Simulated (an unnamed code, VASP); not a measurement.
## HCl in VASP and in the unnamed code

```xyz
2
Lattice="0.0000 3.4082 3.4083 1.5304 0.0000 3.4083 1.5304 3.4082 0.0000" Properties=species:S:1:pos:R:3 pbc="T T T"
H     0.0000    0.0000    0.0000
Cl    1.5304    3.4082    3.4083
```

Alike in both runs: task single point; functional HSE06; k mesh 4 × 4 × 4; no spin polarisation.

|  | VASP | unnamed code |
| --- | --- | --- |
| version | VASP 6.6.1 | unnamed code |
| potentials or method | VASP PAW PBE potentials, release 64 (H, Cl) | plane waves, PAW |
| plane-wave cutoff (eV) | 520 | 420 |
| occupations | gaussian, width 0.01 eV | fixed |
| valence electrons in the cell | 8 | 8 |

```tsv
	VASP	unnamed code	unnamed code less VASP
gap on the k mesh at the Fermi level (eV)	4.02	4.00	-0.022
pressure (GPa)	1.2	1.5	+0.27
largest component of the traceless stress (GPa)	0.18	0.16	-0.020
```

The unnamed code warned: «near_symmetry_operations_not_taken».

Caveats: the k mesh is coarse (spacing up to 0.61 Å⁻¹), so the values aren't converged, least of all with exact exchange; the PAW data sets were made with another functional, which shifts forces and pressure a little (VASP). A k mesh can miss the band edges.

Time and hardware:

|  | VASP | unnamed code |
| --- | --- | --- |
| wall time | not given | 6.8 s |
| run on | 1 core | 4 threads |
| processor | AMD EPYC 7R43 (Zen 3) | Arm Neoverse N1 |
| launch command | `mpirun -np 1 vasp_std > vasp.out` | `dft run input.yaml --threads 4 --pin off --max-ram 3686MiB --backend cpu --events-out ev --progress --plain --runs-dir out` |

Each run was timed once on a host shared with other jobs, which can slow it. A time includes anything else that the run computed. The unnamed code was a development build.
